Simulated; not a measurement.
Input of a run:

The input input.yaml:

```yaml
crystal:
  lattice:
    - [1.925, 1.1113992682, 5.82]
    - [-1.925, 1.1113992682, 5.82]
    - [0.0, -2.2227985364, 5.82]
  atoms:
    - { symbol: Cd, position: [0.0, 0.0, 0.0] }
    - { symbol: Cl, position: [0.75, 0.75, 0.75] }
    - { symbol: Cl, position: [0.25, 0.25, 0.25] }
kpoints:
  mp_grid: { grid: [8, 8, 8] }
scf:
  occupations: { method: fermi_dirac, width: 0.05 }
hamiltonian:
  xc: pbesol
  pseudopotentials: { kind: all_electron, lapw: { basis_error: 0.001 } }
output:
  forces: true
  stress: true
  eigenvalues: true
  populations: true
```

Potentials or basis: all-electron LAPW, scalar-relativistic.

Launch:

```console
$ dft run input.yaml --threads 2 --pin off --max-ram 8192MiB --backend cpu --events-out ev --progress --plain --runs-dir out
```

Predict the largest force.

0.317 eV/Å.

What does it give for the Loewdin charges?

Cd +1.32; Cl -0.57 e.

Forces in eV/Å, atoms in the order of the input:
```
Cd   0.000  0.000  0.000
Cl   0.000  0.000 -0.317
Cl   0.000  0.000  0.317
```

Caveat: the cell's inner coordinates are idealised or old, which leaves forces on the atoms.

Run time: the PBEsol single point behind this (3 atoms in its input) needed 13 s of wall time on 2 threads of Arm Neoverse V2, with a peak memory of 0.47 GiB. The host was shared, and the program was a development build.
